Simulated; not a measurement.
Below is the output of a Python script on the program's Python interface that makes a single point from a YAML input of AuCN, space group P6mm. Write a script that gives it. Level of theory: r2SCAN, PAW, the default cutoff (500 eV here), 7×7×5 k-points, cold smearing of 0.15 eV.

```
CELL_PARAMETERS angstrom
3.66158 0.00000 0.00000
-1.83079 3.17102 0.00000
0.00000 0.00000 5.11346
ATOMIC_POSITIONS crystal
C 0.00000 0.00000 0.39928
Au 0.00000 0.00000 0.01914
N 0.00000 0.00000 0.62758
```

```console
$ python yaml_run.py
DeckWarning: basis.ecutwfc = 500 eV, auto-derived from the records' recommended cutoffs: set by C (their level for a meta-GGA)
DeckWarning: scf.convergence.dr2_threshold = 1e-6 eV is looser than this run's default, which is 1e-7 eV or tighter. The error in the forces grows as the threshold's square root, so leave the key out unless less accurate forces are enough
DeckWarning: output.stress: scf.convergence.dr2_threshold = 1e-6 eV is looser than the 3e-10 eV advised for a printed stress (1e-10 eV for each atom of the cell: 3). What an SCF threshold leaves in a stress goes as its square root, and in the free energy as the threshold itself, and one threshold admits the most on a [...]
F = -13798.8845 eV for 3 atoms
E(sigma -> 0) = -13798.8845 eV, TS = -0.0 eV
closed by deck_thresholds after 13 iterations
pressure -3.486 GPa
[[-1.148  0.     0.   ]
 [ 0.    -1.148  0.   ]
 [ 0.     0.    -8.161]]
```
(Warnings from the package without file and line, shortened.)

The script that was run (others could print the same):

`yaml_run.py`:
```python
# -*- coding: utf-8 -*-
"""AuCN from YAML text."""

import dft
import numpy as np

INPUT = """
crystal:
  lattice:
    - [3.66158, 0.0, 0.0]
    - [-1.83079, 3.171021, 0.0]
    - [0.0, 0.0, 5.113458]
  atoms:
    - { symbol: C, position: [0.0, 0.0, 0.39928] }
    - { symbol: Au, position: [0.0, 0.0, 0.019144] }
    - { symbol: "N", position: [0.0, 0.0, 0.627577] }
kpoints:
  mp_grid: { kspacing: 0.3 }
hamiltonian:
  xc: r2scan
scf:
  occupations: { method: cold, width: 0.15 }
  convergence: { dr2_threshold: 1.0e-06 }
  mixing: { algorithm: broyden, beta: 0.1 }
output:
  forces: true
  stress: true
  eigenvalues: true
"""

result = dft.Session.from_yaml(INPUT).plan().execute()
r = result.report

n_atoms = len(r["lattice"]["sites"])
print("F =", round(r["free_energy_ev"], 4), "eV for", n_atoms, "atoms")
print("E(sigma -> 0) =", round(r["energy_sigma0_ev"], 4), "eV, TS =", round(r["entropy_ts_ev"], 5), "eV")
print("closed by", r["closed_by"], "after", r["n_iterations"], "iterations")

# the stress is positive in compression
stress = np.array(r["stress_gpa"])
print(f"pressure {np.trace(stress) / 3:.3f} GPa")
print(np.round(stress, 3) + 0.0)
```

Caveats:
- These settings explore the input space; cutoff and mesh may be short of convergence.
- Pressure is positive in compression.
- Spin-orbit coupling, which matters for elements this heavy, is left out.
- This cell is a computed structure, which may not be the phase found in nature.
- It ran for 9.3 s on 1 thread of Intel(R) Xeon(R) Platinum 8259CL CPU @ 2.50GHz (Skylake/Cascade Lake), with other jobs on the host, peak memory 0.53 GiB.

(A comment or docstring line of the script was reworded after the run, the code is as it ran; lines on the test bed's own set-up are left out of the output.)
